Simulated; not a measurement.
# SiC (F-43m): seeking the equilibrium cell

Aim: the volume at which the pressure of SiC (F-43m) vanishes.

Program: an electronic-structure code. Level of theory: DFT r²SCAN, scalar-relativistic, plane waves, PAW, unless a step's input says otherwise. These are calculated values, not measurements.

**Experimental background.**

“On-Demand CMOS-Compatible Fabrication of Ultrathin Self-Aligned SiC Nanowire Arrays”, 2018, pmc:6267454 quotes, for a powder of SiC: lattice constant a 4.3589 Å.

The results are compared with them further down.

## Step 1: The structure to begin with

It takes space group F-43m (No. 216, cubic). Conventional cell: a = 4.358 Å, b = 4.358 Å, c = 4.358 Å, α = 90.00°, β = 90.00°, γ = 90.00°. Si (site symmetry -43m) has 4 C at 1.89 Å as nearest neighbours. Around C (site symmetry -43m) lie 4 Si at 1.89 Å.

Coordinates:

```
CELL_PARAMETERS angstrom
0.00000 2.17900 2.17900
2.17900 0.00000 2.17900
2.17900 2.17900 0.00000
ATOMIC_POSITIONS crystal
Si 0.00000 0.00000 0.00000
C 0.25000 0.25000 0.25000
```

## Step 2: First run, at the start cell

Input file input.yaml:

```yaml
crystal:
  lattice:
    - [0.0, 2.179, 2.179]
    - [2.179, 0.0, 2.179]
    - [2.179, 2.179, 0.0]
  atoms:
    - { symbol: Si, position: [0.0, 0.0, 0.0] }
    - { symbol: C, position: [0.25, 0.25, 0.25] }
basis:
  ecutwfc: 420
  ecutrho_ratio: 4
kpoints:
  mp_grid: { grid: [8, 8, 8] }
hamiltonian:
  xc: pbe
scf:
  occupations: { method: gaussian, width: 0.05 }
output:
  forces: true
  stress: true
  eigenvalues: true
```

The run is started by

```console
> dft run input.yaml --threads 1 --pin off --max-ram 2560MiB --backend cpu --events-out ev --progress --plain --runs-dir out
```

What it wrote, shortened:

```text
Warning: RAYON_NUM_THREADS=1 ignored (pool sized by the plan → 1); use --threads N
[...]
Pseudopotentials: kind: paw
Pseudopotential: Si, paw, valence charge 4, recommended cutoff 420 eV (normal), Si.paw
Pseudopotential: C, paw, valence charge 4, recommended cutoff 420 eV (normal), C.paw
Functional definition: PBE
[...]
Crystal: 2 atoms, lattice volume = 20.692 Å³
Basis set: ecut = 420 eV, 411 PW (Γ), exchange–correlation on 48×48×48 points (8 copies of the dense FFT grid, shifted against one another)
Bands: 8, of which v1, the nominal top of the filled ones, is band 4 counted from 1 (3 counted from 0)
Symmetry: 24 space group operations
Space group: F-43m (ITA 216), of the structure as read, at distance tolerance 2.7e-5 Å
k-points: 29 of 512 (time reversal used)
[...]
SCF iter   1: F=—  HF=-887.155856 eV  |F-HF|=—  |Δ(HF+E_count)|=         —  Δρ=2.20e-3  dr2=1.02e-3  ethr=1.77e-3  ⟨swp⟩=5.5  Hψ=1884  notcnv=0
[...]
SCF iter   6: F=-887.155857 eV  HF=-887.155857 eV  |F-HF|=4.02e-11  |Δ(HF+E_count)|=   2.08e-9  Δρ=4.12e-7  dr2=1.99e-11  ethr=1.33e-11  ⟨swp⟩=1.6  Hψ=705  notcnv=0
[...]
SCF converged after 6 iterations
Free energy (F): -887.155857 eV
[...]
E sigma→0 (E₀):  -887.155857 eV
Fermi energy:    10.159922 eV
[...]
--- Forces (eV/Å), atoms counted from 1 ---
  atom   1  Si     0.00000000    -0.00000000     0.00000000
  atom   2  C     -0.00000000     0.00000000    -0.00000000
[...]
--- Stress (GPa, compression-positive) ---
        3.269509      -0.000000      -0.000000
       -0.000000       3.269509       0.000000
       -0.000000       0.000000       3.269509
  P = ⅓ Tr σ = 3.2695 GPa (32.695 kbar)
--- Band table (eV; the first three rows and the last of 29) ---
  k-point 0: bands = ["-5.9237", "9.4806", "9.4806", "9.4806", "15.6941", "16.7894", "16.7894", "16.7894"]
[...]
```

Run time: 0.43 s. Hardware: 1 thread of Intel Xeon 6975P-C (Granite Rapids), shared host; peak memory 0.33 GiB.

In short: volume 10.346 Å³/atom, pressure 3.27 GPa, gap on the mesh 1.36 eV.

## Step 3: Volume adjusted, run 2

input.yaml: that of step 2 with these lines changed.

```diff
@@ -2,5 +2,5 @@
   lattice:
-    - [0.0, 2.179, 2.179]
-    - [2.179, 0.0, 2.179]
-    - [2.179, 2.179, 0.0]
+    - [0.0, 2.1947180381, 2.1947180381]
+    - [2.1947180381, 0.0, 2.1947180381]
+    - [2.1947180381, 2.1947180381, 0.0]
   atoms:
```

The run is started by

```console
> dft run input.yaml --threads 1 --pin off --max-ram 2560MiB --backend cpu --events-out ev --progress --plain --runs-dir out
```

What it wrote, shortened:

```text
Warning: RAYON_NUM_THREADS=1 ignored (pool sized by the plan → 1); use --threads N
[...]
[... 4 set-up lines as earlier in the session ...]
[...]
Crystal: 2 atoms, lattice volume = 21.143 Å³
Basis set: ecut = 420 eV, 411 PW (Γ), exchange–correlation on 48×48×48 points (8 copies of the dense FFT grid, shifted against one another)
Bands: 8, of which v1, the nominal top of the filled ones, is band 4 counted from 1 (3 counted from 0)
[... 1 set-up line as earlier in the session ...]
Space group: F-43m (ITA 216), of the structure as read, at distance tolerance 2.8e-5 Å
k-points: 29 of 512 (time reversal used)
[...]
SCF iter   1: F=—  HF=-887.158569 eV  |F-HF|=—  |Δ(HF+E_count)|=         —  Δρ=2.38e-3  dr2=1.29e-3  ethr=1.77e-3  ⟨swp⟩=5.5  Hψ=1878  notcnv=0
[...]
SCF iter   6: F=-887.158500 eV  HF=-887.158500 eV  |F-HF|=2.75e-11  |Δ(HF+E_count)|=   1.63e-9  Δρ=4.56e-7  dr2=3.35e-11  ethr=1.24e-11  ⟨swp⟩=1.6  Hψ=702  notcnv=0
[...]
SCF converged after 6 iterations
Free energy (F): -887.158500 eV
[...]
E sigma→0 (E₀):  -887.158500 eV
Fermi energy:    9.900370 eV
[...]
--- Forces (eV/Å), atoms counted from 1 ---
  atom   1  Si     0.00000000    -0.00000000     0.00000000
  atom   2  C     -0.00000000     0.00000000     0.00000000
[...]
--- Stress (GPa, compression-positive) ---
       -1.386414      -0.000000      -0.000000
        0.000000      -1.386414       0.000000
       -0.000000       0.000000      -1.386414
  P = ⅓ Tr σ = -1.3864 GPa (-13.864 kbar)
--- Band table (eV; the first three rows and the last of 29) ---
  k-point 0: bands = ["-6.0246", "9.2114", "9.2114", "9.2114", "15.1738", "16.3721", "16.3721", "16.3721"]
[...]
```

It took 0.43 s on 1 thread of Intel Xeon 6975P-C (Granite Rapids), shared host; peak memory 0.32 GiB.

In short: volume 10.571 Å³/atom, pressure -1.39 GPa, gap on the mesh 1.38 eV.

## Step 4: A new volume, run 3

input.yaml: that of step 3 with these lines changed.

```diff
@@ -2,5 +2,5 @@
   lattice:
-    - [0.0, 2.1947180381, 2.1947180381]
-    - [2.1947180381, 0.0, 2.1947180381]
-    - [2.1947180381, 2.1947180381, 0.0]
+    - [0.0, 2.1898640543, 2.1898640543]
+    - [2.1898640543, 0.0, 2.1898640543]
+    - [2.1898640543, 2.1898640543, 0.0]
   atoms:
```

The run is started by

```console
> dft run input.yaml --threads 1 --pin off --max-ram 2560MiB --backend cpu --events-out ev --progress --plain --runs-dir out
```

What it wrote, shortened:

```text
Warning: RAYON_NUM_THREADS=1 ignored (pool sized by the plan → 1); use --threads N
[...]
[... 4 set-up lines as earlier in the session ...]
[...]
Crystal: 2 atoms, lattice volume = 21.003 Å³
Basis set: ecut = 420 eV, 411 PW (Γ), exchange–correlation on 48×48×48 points (8 copies of the dense FFT grid, shifted against one another)
Bands: 8, of which v1, the nominal top of the filled ones, is band 4 counted from 1 (3 counted from 0)
[... 2 set-up lines as earlier in the session ...]
k-points: 29 of 512 (time reversal used)
[...]
SCF iter   1: F=—  HF=-887.159219 eV  |F-HF|=—  |Δ(HF+E_count)|=         —  Δρ=2.33e-3  dr2=1.20e-3  ethr=1.77e-3  ⟨swp⟩=5.6  Hψ=1883  notcnv=0
[...]
SCF iter   6: F=-887.159169 eV  HF=-887.159169 eV  |F-HF|=2.58e-11  |Δ(HF+E_count)|=   1.95e-9  Δρ=4.28e-7  dr2=2.83e-11  ethr=1.22e-11  ⟨swp⟩=1.6  Hψ=700  notcnv=0
[...]
SCF converged after 6 iterations
Free energy (F): -887.159169 eV
[...]
E sigma→0 (E₀):  -887.159169 eV
Fermi energy:    9.979919 eV
[...]
--- Forces (eV/Å), atoms counted from 1 ---
  atom   1  Si     0.00000000    -0.00000000     0.00000000
  atom   2  C     -0.00000000     0.00000000     0.00000000
[...]
--- Stress (GPa, compression-positive) ---
        0.008474      -0.000000       0.000000
       -0.000000       0.008474       0.000000
        0.000000       0.000000       0.008474
  P = ⅓ Tr σ = 0.0085 GPa (0.085 kbar)
--- Band table (eV; the first three rows and the last of 29) ---
  k-point 0: bands = ["-5.9938", "9.2939", "9.2939", "9.2939", "15.3335", "16.4999", "16.4999", "16.4999"]
[...]
```

Wall time 0.44 s (1 thread of Intel Xeon 6975P-C (Granite Rapids), shared host); peak memory 0.32 GiB.

Result: volume 10.502 Å³/atom, pressure 0.01 GPa, mesh gap 1.37 eV.

## Step 5: Another level, run 4

input.yaml: that of step 4 with these lines changed.

```diff
@@ -9,8 +9,8 @@
 basis:
-  ecutwfc: 420
+  ecutwfc: 500
   ecutrho_ratio: 4
 kpoints:
-  mp_grid: { grid: [8, 8, 8] }
+  mp_grid: { grid: [10, 10, 10] }
 hamiltonian:
-  xc: pbe
+  xc: r2scan
 scf:
```

The run is started by

```console
> dft run input.yaml --threads 1 --pin off --max-ram 2560MiB --backend cpu --events-out ev --progress --plain --runs-dir out
```

What it wrote, shortened:

```text
Warning: RAYON_NUM_THREADS=1 ignored (pool sized by the plan → 1); use --threads N
[...]
[... 1 set-up line as earlier in the session ...]
Pseudopotential: Si, paw, valence charge 4, recommended cutoff 500 eV (meta_gga), Si.paw
Pseudopotential: C, paw, valence charge 4, recommended cutoff 500 eV (meta_gga), C.paw
Functional definition: r2SCAN
[...]
Crystal: 2 atoms, lattice volume = 21.003 Å³
Basis set: ecut = 500 eV, 531 PW (Γ), exchange–correlation on 96×96×96 points (64 copies of the dense FFT grid, shifted against one another)
Bands: 8, of which v1, the nominal top of the filled ones, is band 4 counted from 1 (3 counted from 0)
[... 2 set-up lines as earlier in the session ...]
k-points: 47 of 1000 (time reversal used)
[...]
SCF iter   1: F=—  HF=-891.287465 eV  |F-HF|=—  |Δ(HF+E_count)|=         —  Δρ=5.81e-3  dr2=4.61e-3  dr2_τ=1.85e-1  ethr=1.77e-3  ⟨swp⟩=5.9  Hψ=3151  notcnv=0
[...]
SCF iter   6: F=-891.330166 eV  HF=-891.330166 eV  |F-HF|=1.01e-9  |Δ(HF+E_count)|=   1.02e-7  Δρ=1.98e-5  dr2=5.69e-8  dr2_τ=5.95e-10  ethr=1.25e-9  ⟨swp⟩=5.0  Hψ=1881  notcnv=0
[...]
SCF converged after 6 iterations
Free energy (F): -891.330166 eV
[...]
E sigma→0 (E₀):  -891.330166 eV
Fermi energy:    10.037376 eV
[...]
--- Forces (eV/Å), atoms counted from 1 ---
  atom   1  Si     0.00000000    -0.00000000     0.00000000
  atom   2  C     -0.00000000     0.00000000     0.00000000
[...]
--- Stress (GPa, compression-positive) ---
       -3.540038      -0.000000      -0.000000
        0.000000      -3.540038       0.000000
       -0.000000       0.000000      -3.540038
  P = ⅓ Tr σ = -3.5400 GPa (-35.400 kbar)
--- Band table (eV; the first three rows and the last of 47) ---
  k-point 0: bands = ["-6.8864", "9.1755", "9.1755", "9.1755", "15.7909", "16.9156", "16.9156", "16.9156"]
[...]
```

Wall time 1.2 s (1 thread of Intel Xeon 6975P-C (Granite Rapids), shared host); peak memory 0.39 GiB.

Read off: volume 10.502 Å³/atom, pressure -3.54 GPa, gap on the mesh 1.72 eV.

## Step 6: A new volume, run 5

input.yaml: that of step 5 with these lines changed.

```diff
@@ -2,5 +2,5 @@
   lattice:
-    - [0.0, 2.1898640543, 2.1898640543]
-    - [2.1898640543, 0.0, 2.1898640543]
-    - [2.1898640543, 2.1898640543, 0.0]
+    - [0.0, 2.1724996118, 2.1724996118]
+    - [2.1724996118, 0.0, 2.1724996118]
+    - [2.1724996118, 2.1724996118, 0.0]
   atoms:
```

The run is started by

```console
> dft run input.yaml --threads 1 --pin off --max-ram 2560MiB --backend cpu --events-out ev --progress --plain --runs-dir out
```

What it wrote, shortened:

```text
Warning: RAYON_NUM_THREADS=1 ignored (pool sized by the plan → 1); use --threads N
[...]
[... 4 set-up lines as earlier in the session ...]
[...]
Crystal: 2 atoms, lattice volume = 20.507 Å³
Basis set: ecut = 500 eV, 531 PW (Γ), exchange–correlation on 96×96×96 points (64 copies of the dense FFT grid, shifted against one another)
Bands: 8, of which v1, the nominal top of the filled ones, is band 4 counted from 1 (3 counted from 0)
[... 2 set-up lines as earlier in the session ...]
k-points: 47 of 1000 (time reversal used)
[...]
SCF iter   1: F=—  HF=-891.287888 eV  |F-HF|=—  |Δ(HF+E_count)|=         —  Δρ=5.89e-3  dr2=4.87e-3  dr2_τ=1.99e-1  ethr=1.77e-3  ⟨swp⟩=6.0  Hψ=3144  notcnv=0
[...]
SCF iter   7: F=-891.333007 eV  HF=-891.333007 eV  |F-HF|=8.84e-10  |Δ(HF+E_count)|=   2.37e-9  Δρ=4.80e-6  dr2=4.09e-9  dr2_τ=3.05e-11  ethr=1.25e-9  ⟨swp⟩=4.0  Hψ=1128  notcnv=0
[...]
SCF converged after 7 iterations
Free energy (F): -891.333007 eV
[...]
E sigma→0 (E₀):  -891.333007 eV
Fermi energy:    10.327994 eV
[...]
--- Forces (eV/Å), atoms counted from 1 ---
  atom   1  Si     0.00000000    -0.00000000     0.00000000
  atom   2  C     -0.00000000     0.00000000     0.00000000
[...]
--- Stress (GPa, compression-positive) ---
        1.804116      -0.000000      -0.000000
       -0.000000       1.804116       0.000000
        0.000000       0.000000       1.804116
  P = ⅓ Tr σ = 1.8041 GPa (18.041 kbar)
--- Band table (eV; the first three rows and the last of 47) ---
  k-point 0: bands = ["-6.7780", "9.4740", "9.4740", "9.4740", "16.3876", "17.3913", "17.3913", "17.3913"]
[...]
```

Run time: 1.2 s. Hardware: 1 thread of Intel Xeon 6975P-C (Granite Rapids), shared host; peak memory 0.39 GiB.

This gives: volume 10.254 Å³/atom, pressure 1.80 GPa, gap on the mesh 1.71 eV.

## Step 7: Next volume, run 6

input.yaml: that of step 6 with these lines changed.

```diff
@@ -2,5 +2,5 @@
   lattice:
-    - [0.0, 2.1724996118, 2.1724996118]
-    - [2.1724996118, 0.0, 2.1724996118]
-    - [2.1724996118, 2.1724996118, 0.0]
+    - [0.0, 2.1781402741, 2.1781402741]
+    - [2.1781402741, 0.0, 2.1781402741]
+    - [2.1781402741, 2.1781402741, 0.0]
   atoms:
```

The run is started by

```console
> dft run input.yaml --threads 1 --pin off --max-ram 2560MiB --backend cpu --events-out ev --progress --plain --runs-dir out
```

What it wrote, shortened:

```text
Warning: RAYON_NUM_THREADS=1 ignored (pool sized by the plan → 1); use --threads N
[...]
[... 4 set-up lines as earlier in the session ...]
[...]
Crystal: 2 atoms, lattice volume = 20.667 Å³
Basis set: ecut = 500 eV, 531 PW (Γ), exchange–correlation on 96×96×96 points (64 copies of the dense FFT grid, shifted against one another)
Bands: 8, of which v1, the nominal top of the filled ones, is band 4 counted from 1 (3 counted from 0)
[... 2 set-up lines as earlier in the session ...]
k-points: 47 of 1000 (time reversal used)
[...]
SCF iter   1: F=—  HF=-891.289575 eV  |F-HF|=—  |Δ(HF+E_count)|=         —  Δρ=5.86e-3  dr2=4.79e-3  dr2_τ=1.95e-1  ethr=1.77e-3  ⟨swp⟩=6.0  Hψ=3137  notcnv=0
[...]
SCF iter   7: F=-891.333913 eV  HF=-891.333913 eV  |F-HF|=9.81e-10  |Δ(HF+E_count)|=   3.72e-9  Δρ=5.23e-6  dr2=4.84e-9  dr2_τ=3.60e-11  ethr=1.25e-9  ⟨swp⟩=4.0  Hψ=1141  notcnv=0
[...]
SCF converged after 7 iterations
Free energy (F): -891.333913 eV
[...]
E sigma→0 (E₀):  -891.333913 eV
Fermi energy:    10.232811 eV
[...]
--- Forces (eV/Å), atoms counted from 1 ---
  atom   1  Si     0.00000000    -0.00000000     0.00000000
  atom   2  C     -0.00000000     0.00000000    -0.00000000
[...]
--- Stress (GPa, compression-positive) ---
        0.008159      -0.000000      -0.000000
        0.000000       0.008159       0.000000
        0.000000       0.000000       0.008159
  P = ⅓ Tr σ = 0.0082 GPa (0.082 kbar)
--- Band table (eV; the first three rows and the last of 47) ---
  k-point 0: bands = ["-6.8136", "9.3762", "9.3762", "9.3762", "16.1925", "17.2354", "17.2354", "17.2354"]
[...]
```

It took 1.2 s on 1 thread of Intel Xeon 6975P-C (Granite Rapids), shared host; peak memory 0.4 GiB.

Result: volume 10.334 Å³/atom, pressure 0.01 GPa, mesh gap 1.71 eV.

## Step 8: The runs together

```tsv
run	functional	volume (Å³/atom)	pressure (GPa)	energy from the first of its functional (meV/atom)	k mesh
1	PBE	10.346	3.27	0.0	8×8×8
2	PBE	10.571	-1.39	-1.3	8×8×8
3	PBE	10.502	0.01	-1.7	8×8×8
4	r2SCAN	10.502	-3.54	0.0	10×10×10
5	r2SCAN	10.254	1.80	-1.4	10×10×10
6	r2SCAN	10.334	0.01	-1.9	10×10×10
```

The functional changes along the chain: a cheaper one finds the volume first.

## Step 9: Summary of results

```
         quantity                                                                      value
           volume                                                             10.334 Å³/atom
         pressure                                                                   0.01 GPa
conventional cell  a = 4.356 Å, b = 4.356 Å, c = 4.356 Å, α = 90.00°, β = 90.00°, γ = 90.00°
  gap on the mesh                                                                    1.71 eV
```

In words: The volume went from 10.35 to 10.33 Å³/atom (-0.1 %), where 0.01 GPa is left. Against the measured lattice constant a of SiC, 4.3589 Å (powder; quoted in “On-Demand CMOS-Compatible Fabrication of Ultrathin Self-Aligned SiC Nanowire Arrays”, 2018, pmc:6267454), the calculated 4.356 Å is off by -0.1 %. The calculation has no thermal expansion or zero-point motion.

These are semilocal Kohn-Sham gaps, which aren't the measured quantity. Such gaps usually fall short of the measured ones.
